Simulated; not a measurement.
**Varying the input for ZrNb**

The reference input for the program (plane-wave DFT with PAW):

```yaml
crystal:
  lattice:
    - [1.720188, -2.439556, 0.0]
    - [1.720188, 2.439556, 0.0]
    - [0.0, 0.0, 4.869488]
  atoms:
    - { symbol: Zr, position: [0.5, 0.5, 0.5] }
    - { symbol: Nb, position: [0.0, 0.0, 0.0] }
basis:
  ecutwfc: 420
kpoints:
  mp_grid: { grid: [6, 6, 4] }
hamiltonian:
  xc: pbe
scf:
  occupations: { method: gaussian, width: 0.1 }
output:
  forces: true
  stress: true
  eigenvalues: true
```

Command:

```bash
dft run input.yaml --threads 1 --pin off --max-ram 1331MiB --backend cpu --events-out ev --progress --plain --runs-dir out
```

The run converges in 7 SCF iterations on 39 irreducible k-points: pressure -1.71 GPa, no gap.

These settings were drawn at random to show what each does; none of the numbers is a converged property of the crystal. Each trial's input is given as a difference from the reference's; energies are extrapolated to zero smearing where there is one, and pressure is positive in compression.

Trial 1:

```diff
 basis:
-  ecutwfc: 420
+  ecutwfc: 260
 scf:
-  occupations: { method: gaussian, width: 0.1 }
+  occupations: { method: tetrahedron_uncorrected }
+  convergence: { dr2_threshold: 0 }
+  max_iter: 100
```

The program refuses the input:

```text
Error: invalid value for `scf.convergence.dr2_threshold`: must be finite and > 0; got 0 eV
```

Next try, with these keys changed back:

```diff
 scf:
-  convergence: { dr2_threshold: 0 }
```

The run converges in 7 SCF iterations on 39 irreducible k-points: energy 228 meV per atom above the reference, pressure -0.76 GPa, no gap. It warns that the printed bands weren't solved further after the SCF; that the cutoff lies under the recommended one, 420 eV for these potentials.

Trial 2 (volume scaled):

```diff
 crystal:
   lattice:
-    - [1.720188, -2.439556, 0.0]
-    - [1.720188, 2.439556, 0.0]
-    - [0.0, 0.0, 4.869488]
+    - [1.7080613974, -2.4223581553, 0.0]
+    - [1.7080613974, 2.4223581553, 0.0]
+    - [0.0, 0.0, 4.8351601558]
 basis:
-  ecutwfc: 420
+  ecutwfc: 440
 hamiltonian:
-  xc: pbe
+  xc: lda
 scf:
+  algorithm: direct_min
+  max_iter: 87
```

The run converges in 5 SCF iterations on 39 irreducible k-points: pressure -7.80 GPa, no gap.

Trial 3:

```diff
-basis:
-  ecutwfc: 420
+basis: {}
 hamiltonian:
-  xc: pbe
+  xc: rpbe
+  pseudopotentials: { kind: nc }
```

The run converges in 9 SCF iterations on 39 irreducible k-points: at 1116 eV, the cutoff that these potentials take when none is typed, pressure 0.91 GPa, no gap.

Trial 4:

```diff
 basis:
-  ecutwfc: 420
+  ecutwfc: 240
+  ecutrho_ratio: 5
 scf:
-  occupations: { method: gaussian, width: 0.1 }
+  occupations: { method: fermi_dirac, width: "0.01 Ry" }
+  n_extra_bands: 12
+  algorithm: density_mixing
+  max_iter: 85
```

The run converges in 7 SCF iterations on 39 irreducible k-points: energy 355 meV per atom above the reference, pressure -1.40 GPa (unreliable at so low a cutoff), no gap. It warns that the cutoff lies under the recommended one, 420 eV for these potentials.

Trial 5:

```diff
 crystal:
   atoms:
-    - { symbol: Zr, position: [0.5, 0.5, 0.5] }
-    - { symbol: Nb, position: [0.0, 0.0, 0.0] }
+    - { symbol: Zr, position: [0.733, 1.004, 0.759] }
+    - { symbol: Nb, position: [0.233, 0.504, 0.259] }
 basis:
+  precision: f32
 scf:
+  convergence: { dr2_threshold: "1e-3 eV" }
+  max_iter: 57
```

The program refuses the input:

```text
Error: YAML parse error: error: line 11 column 14: unknown variant `f32`, expected one of auto, f64
```

Next try, with these keys changed back:

```diff
 basis:
-  precision: f32
```

The run converges in 6 SCF iterations on 39 irreducible k-points: the reference's energy to 0.01 meV per atom, pressure -1.71 GPa, no gap. It warns that the SCF threshold is loose for the forces; that the SCF threshold is loose for the stress.

Trial 6:

```diff
 crystal:
   atoms:
-    - { symbol: Zr, position: [0.5, 0.5, 0.5] }
-    - { symbol: Nb, position: [0.0, 0.0, 0.0] }
+    - { symbol: Zr, position: [0.5, 0.5, 0.5], spin: 2.0 }
+    - { symbol: Nb, position: [0.0, 0.0, 0.0], spin: 2.0 }
 scf:
+  lower_state_search: "off"
 output:
+  populations: true
+magnetization:
+  spin_polarized: true
+  magnetic_field: 1
```

The run converges in 21 SCF iterations on 39 irreducible k-points: pressure -1.62 GPa, no gap, cell moment 0.45 μB (in the typed magnetic field).

Trial 7 (origin moved):

```diff
 crystal:
   atoms:
-    - { symbol: Zr, position: [0.5, 0.5, 0.5] }
-    - { symbol: Nb, position: [0.0, 0.0, 0.0] }
+    - { symbol: Zr, position: [1.018, 1.156, 1.162] }
+    - { symbol: Nb, position: [0.518, 0.656, 0.662] }
 scf:
-  occupations: { method: gaussian, width: 0.1 }
+  occupations: { method: tetrahedron_uncorrected }
```

The run converges in 6 SCF iterations on 39 irreducible k-points: energy 67.6 meV per atom above the reference, pressure -0.50 GPa, no gap. It warns that the printed bands weren't solved further after the SCF.

Trial 8:

```diff
 crystal:
   atoms:
-    - { symbol: Zr, position: [0.5, 0.5, 0.5] }
-    - { symbol: Nb, position: [0.0, 0.0, 0.0] }
+    - { symbol: Zr, position: [0.5, 0.5, 0.5], spin: 5.0 }
+    - { symbol: Nb, position: [0.0, 0.0, 0.0], spin: -5.0 }
 kpoints:
-  mp_grid: { grid: [6, 6, 4] }
+  mp_grid: { grid: [2, 6, 2] }
 scf:
+  lower_state_search: "off"
 output:
+  populations: true
+magnetization:
+  spin_polarized: true
```

The run converges in 25 SCF iterations on 16 irreducible k-points: energy 506 meV per atom below the reference, pressure -9.49 GPa, no gap, cell moment 0.26 μB. It warns that the starting moments were lost; that the mesh lowers the symmetry.

Trial 9:

```diff
 basis:
-  ecutwfc: 420
+  ecutwfc: 60
 kpoints:
-  mp_grid: { grid: [6, 6, 4] }
+  mp_grid: { kspacing: 0.35 }
 scf:
+  convergence: { dr2_threshold: "1e-13 eV" }
+  max_iter: 67
```

The run converges in 16 SCF iterations on 48 irreducible k-points: energy 146 eV per atom above the reference, pressure -80.63 GPa (unreliable at so low a cutoff), no gap. It warns that the cutoff lies under the recommended one, 420 eV for these potentials.

Trial 10:

```diff
 kpoints:
-  mp_grid: { grid: [6, 6, 4] }
+  mp_grid: { grid: [6, 5, 3] }
 scf:
-  occupations: { method: gaussian, width: 0.1 }
+  occupations: { method: gaussian, width: 0.068 }
+  n_extra_bands: 1
```

The run converges in 6 SCF iterations on 32 irreducible k-points: energy 32.2 meV per atom below the reference, pressure -1.07 GPa, no gap. It warns that the mesh lowers the symmetry.

Wall time of the runs with 2 atoms in the input, where recorded: PBE single point (9 runs), 2.4 to 17 s each; LDA single point, 11 s; RPBE single point, 14 s. They ran on one thread (processor not recorded). Each time covers all that its run computed. The program was a development build.
